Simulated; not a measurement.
The system is Hf.

```
Hf
1.0
     0.00000    2.22000    2.22000
     2.22000    0.00000    2.22000
     2.22000    2.22000    0.00000
Hf
1
Cartesian
  0.0000 0.0000 0.0000
```

This isn't the form of Hf at room conditions, which is hcp.

Base run:

- Program: an electronic-structure code
- Functional: r2SCAN
- Potentials or basis: all-electron LAPW, scalar-relativistic
- Cutoff: 211 eV
- Density cutoff: 845 eV
- Basis error allowed: 0.001 eV/atom
- k mesh: 10 × 10 × 10
- Occupations: fermi-dirac, width 0.05 eV
- Spin: no spin polarisation

Its results: pressure 2.5 GPa.

Task: After a change of settings the same cell gave: pressure -1.7 GPa. Which change was it?
A. functional from r2SCAN to PBEsol
B. functional from r2SCAN to PBEsol; potentials or basis from all-electron LAPW, scalar-relativistic to all-electron LAPW, non-relativistic
C. functional from r2SCAN to LDA

Result: A.

Not every run made on this cell is shown here.

Cost: 8 timed runs behind this took 4.5 to 20 s of wall time each (median 8.5 s), on one thread of various AMD EPYC, Arm Neoverse and Intel Xeon processors. The hosts were shared, so the times are rough. The program was a development build.
